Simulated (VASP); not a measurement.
PtS, 4 atoms in the cell. Symmetry: P4_2/mmc, No. 131, tetragonal system. Conventional cell: a = 3.494 Å, b = 3.494 Å, c = 6.116 Å, α = 90.00°, β = 90.00°, γ = 90.00°. Pt (site symmetry mmm) has 4 S at 2.32 Å as nearest neighbours. S (site symmetry -4m2) has 4 Pt at 2.32 Å as nearest neighbours. The cell comes from a database or a generator and needn't be the stable form of this composition.

- Program: VASP 6.6.1
- Task: electric field gradients
- Functional: r2SCAN
- Potentials or basis: VASP PAW PBE potentials, release 64 (Pt, S)
- Cutoff: 520 eV
- k mesh: 8 × 8 × 5
- Occupations: fermi-dirac, width 0.01 eV
- Spin: no spin polarisation
- Dipole correction: no
- Further INCAR settings: ALGO = Normal; EDIFF = 1e-08; NBANDS = 24

Potentials or basis: VASP PAW PBE potentials, release 64 (Pt, S).

The run is started by

```sh
$ cat potpaw_PBE.64/Pt/POTCAR potpaw_PBE.64/S/POTCAR > POTCAR
$ cp INCAR.step1 INCAR
$ mpirun -np 1 vasp_std > vasp.out
$ cp INCAR.step2 INCAR
$ mpirun -np 1 vasp_std > vasp.out
```

Hardware: 1 thread of Intel(R) Xeon(R) Platinum 8259CL CPU @ 2.50GHz (Skylake/Cascade Lake), with other jobs on the host.

Problem. How long does it take, and how much memory?

Solution. Wall time 5.5 min on 1 thread of Intel(R) Xeon(R) Platinum 8259CL CPU @ 2.50GHz (Skylake/Cascade Lake), on a shared host, peak memory 0.23 GiB. Counts: scf iterations 13, k points 45.
